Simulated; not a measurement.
# SiO2: relaxation of cell and atoms with LDA

SiO2:

```
Si O
1.0
     8.27706    0.00000    0.00000
     0.00000    4.40434    2.48102
     0.00000   -4.40434    2.48102
Si O
4 8
Direct
  0.06267 0.65976 0.33133
  0.56267 0.33133 0.65976
  0.43733 0.65976 0.33133
  0.93733 0.33133 0.65976
  0.95668 0.96807 0.53467
  0.50000 0.39658 0.39658
  0.04332 0.53467 0.96807
  0.75000 0.42639 0.73877
  0.45668 0.53467 0.96807
  0.25000 0.73877 0.42639
  0.54332 0.96807 0.53467
  0.00000 0.39658 0.39658
```

The cell comes from a database or a generator and needn't be the stable form of this composition.

* Program: an electronic-structure code
* Task: relaxation of cell and atoms
* Functional: LDA
* Potentials or basis: built-in PAW
* Cutoff: 420 eV (not typed: the program's choice for these potentials)
* k mesh: 4 × 6 × 6
* Occupations: fermi-dirac, width 0.05 eV
* Spin: no spin polarisation

| Quantity | Value |
| --- | --- |
| Relaxed volume | 14.94 Å³/atom |
| Relaxed cell | a = 8.253 Å, b = 5.034 Å, c = 5.034 Å, α = 121.00°, β = 90.00°, γ = 90.00° |
| Space group after relaxing (to 0.05 Å) | Ama2 (No. 40) |
| Energy gained by relaxing | 0.7 meV/atom |
| Ionic steps | 7 |
| Pressure after relaxing | 0.0 GPa |
| Band gap on the k mesh | 5.63 eV, direct |

Step by step:
| step | energy change (eV) | largest force (eV/Å) | volume (Å³) |
| --- | --- | --- | --- |
| 1 | 0.0000 | 0.1039 | 180.89 |
| 2 | -0.0088 | 0.0578 | 180.11 |
| 3 | -0.0146 | 0.0219 | 179.28 |
| 4 | -0.0139 | 0.0088 | 179.47 |
| 5 | -0.0081 | 0.0089 | 179.47 |
| 6 | -0.0090 | 0.0014 | 179.27 |
| 7 | -0.0081 | 0.0014 | 179.27 |

Final structure:
```cif
data_structure
_symmetry_space_group_name_H-M 'P 1'
_symmetry_Int_Tables_number 1
_cell_length_a 8.2528
_cell_length_b 5.0341
_cell_length_c 5.0341
_cell_angle_alpha 121.000
_cell_angle_beta 90.000
_cell_angle_gamma 90.000
_cell_volume 179.27
loop_
_atom_site_label
_atom_site_type_symbol
_atom_site_fract_x
_atom_site_fract_y
_atom_site_fract_z
_atom_site_occupancy
Si1 Si 0.06264 0.66004 0.33099 1
Si2 Si 0.56264 0.33099 0.66004 1
Si3 Si 0.43736 0.66004 0.33099 1
Si4 Si 0.93736 0.33099 0.66004 1
O1 O 0.95690 0.96792 0.53563 1
O2 O 0.50000 0.39636 0.39636 1
O3 O 0.04310 0.53563 0.96792 1
O4 O 0.75000 0.42491 0.73921 1
O5 O 0.45690 0.53563 0.96792 1
O6 O 0.25000 0.73921 0.42491 1
O7 O 0.54310 0.96792 0.53563 1
O8 O 0.00000 0.39636 0.39636 1
```

Levels at points of the mesh, in eV from the valence-band top:
| k point | band 30 | band 31 | band 32 | band 33 | band 34 | band 35 |
| --- | --- | --- | --- | --- | --- | --- |
| (0.00, 0.00, 0.00) | -0.33 | -0.11 | 0.00 | 5.63 | 8.02 | 8.47 |
| (0.00, 0.00, -0.50) | -0.61 | -0.45 | -0.14 | 7.91 | 8.30 | 9.06 |
| (0.00, -0.50, -0.50) | -0.68 | -0.40 | -0.07 | 7.95 | 8.27 | 8.89 |
| (-0.50, 0.00, 0.00) | -0.43 | -0.11 | -0.11 | 6.48 | 6.48 | 8.99 |
| (-0.50, 0.00, -0.50) | -0.51 | -0.36 | -0.32 | 8.21 | 8.46 | 8.57 |
| (-0.50, -0.50, -0.50) | -0.55 | -0.29 | -0.29 | 8.30 | 8.30 | 8.59 |

Wall time 54 s on 4 threads of Arm Neoverse V1, on a shared host, peak memory 0.6 GiB.

Caveat: the plane-wave basis is chosen anew once the cell has moved, so the energies of steps on either side of that aren't comparable; the pressure holds a Pulay correction of +0.7 GPa for the finite cutoff; the PAW data sets come from PBE, with cores solved anew for the run's functional, which leaves a small shift of forces and pressure. LDA gaps usually lie below the measured ones, often by a third to a half.
